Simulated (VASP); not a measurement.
Here is a VASP 6.6.1 calculation.

The input INCAR:

```
SYSTEM = TiTe
PREC = Accurate
ENCUT = 520
EDIFF = 1E-6
ISMEAR = 1
SIGMA = 0.1
LREAL = .False.
LASPH = .True.
NELM = 100
ALGO = Normal
ISIF = 2
LWAVE = .False.
LCHARG = .False.
GGA = PE
NBANDS = 26
```

Contents of KPOINTS:

```
Automatic mesh
0
Gamma
  9 9 5
  0 0 0
```

POSCAR

```
TiTe
1.0
    3.8420000000      0.0000000000      0.0000000000
   -1.9210000000      3.3272700000      0.0000000000
    0.0000000000      0.0000000000      6.4030000000
Ti Te
2 2
Direct
    0.0000000000      0.0000000000      0.0000000000
    0.0000000000      0.0000000000      0.5000000000
    0.3333333333      0.6666666667      0.2500000000
    0.6666666667      0.3333333333      0.7500000000
```

Potentials or basis: VASP PAW PBE potentials, release 64 (Ti_sv, Te).

Run with:

```sh
$ cat potpaw_PBE.64/Ti_sv/POTCAR potpaw_PBE.64/Te/POTCAR > POTCAR
$ mpirun -np 1 vasp_std > vasp.out
```

**Question.** What does it give for the band gap on the k mesh?

**Answer.** None (metal or under the smearing width).

**Question.** Estimate the pressure.

**Answer.** 7.9 GPa.

Stress tensor (GPa, compression positive):
```
 6.00  0.00  0.00
 0.00  6.00  0.00
 0.00  0.00 11.73
```

The run has no spin-orbit coupling, so splittings on Te are missing.

Time and hardware: the PBE single point behind this (4 atoms in its input) took 50 s of wall time on one MPI rank of Intel Xeon Platinum 8488C (Sapphire Rapids). The host was shared, so the time is rough.
